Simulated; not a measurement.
**Several inputs for Ti₃Zn₂O₈**

Cell: a Materials Project structure (computed, not necessarily an observed phase).

```
Ti Zn O
1.0
     5.96688    0.00000    0.00000
    -2.98344    5.16747    0.00000
     0.00000    0.00000    9.55316
Ti Zn O
6 4 16
Direct
  0.83731 0.16269 0.74345
  0.16269 0.32538 0.24346
  0.32538 0.16269 0.74345
  0.67462 0.83731 0.24346
  0.16269 0.83731 0.24346
  0.83731 0.67462 0.74345
  0.33333 0.66667 0.52875
  0.66667 0.33333 0.02875
  0.33333 0.66667 0.91771
  0.66667 0.33333 0.41771
  0.16295 0.32590 0.64573
  0.83705 0.16295 0.14573
  0.32590 0.16295 0.14573
  0.67410 0.83705 0.64573
  0.16295 0.83705 0.64573
  0.83705 0.67410 0.14573
  0.48193 0.96386 0.36559
  0.51807 0.48193 0.86559
  0.96386 0.48193 0.86559
  0.03614 0.51807 0.36559
  0.00000 0.00000 0.84984
  0.00000 0.00000 0.34985
  0.66667 0.33333 0.63286
  0.48193 0.51807 0.36559
  0.51807 0.03614 0.86559
  0.33333 0.66667 0.13286
```

Atom numbers follow the list; atoms alike are taken as one site, whose name carries the number of the first.

Reference run. Method: Kohn–Sham DFT, PBE, plane waves and PAW, scalar-relativistic, 420 eV cutoff, Γ-centred 5×5×3 k-points, Fermi–Dirac smearing 0.02 eV.

It gives V_zz (10²¹ V/m²) Ti 4.00 (η 0.26), Zn9 3.85 (η 0.00), O17 3.16 (η 0.14), among others. Each of these runs changes the input as listed (caps on SCF iterations aside):

A. scf.convergence.dr2_threshold: not typed → 1e-14
B. hamiltonian.xc: pbe → r2scan

Question: Which of these changes matter for the gradients?

Answer: 

| run | Ti V_zz (η) | Zn9 V_zz (η) | O17 V_zz (η) | largest change of a gradient tensor, all atoms | note |
| --- | --- | --- | --- | --- | --- |
| A | 4.00 (0.26) | 3.85 (0.00) | 3.16 (0.14) | 0.00 | converged |
| B | 3.95 (0.25) | 3.93 (0.00) | 3.05 (0.32) | 0.39 | converged; cutoff taken 500 eV |

Run B moves them most, on O17 (V_zz from 3.16 to 3.05). Run A holds an SCF threshold far outside the usual range, which doesn't reach the result here.

Run times: 3 timed runs behind this (inputs of 26 atoms) took 73 s to 2.4 min of wall time each, on one thread of Arm Neoverse V1. Launch command: `dft run input.yaml --threads 1 --pin off --max-ram 2560MiB --backend cpu --events-out ev --progress --plain --runs-dir out`. The hosts were shared, and the program was a development build.
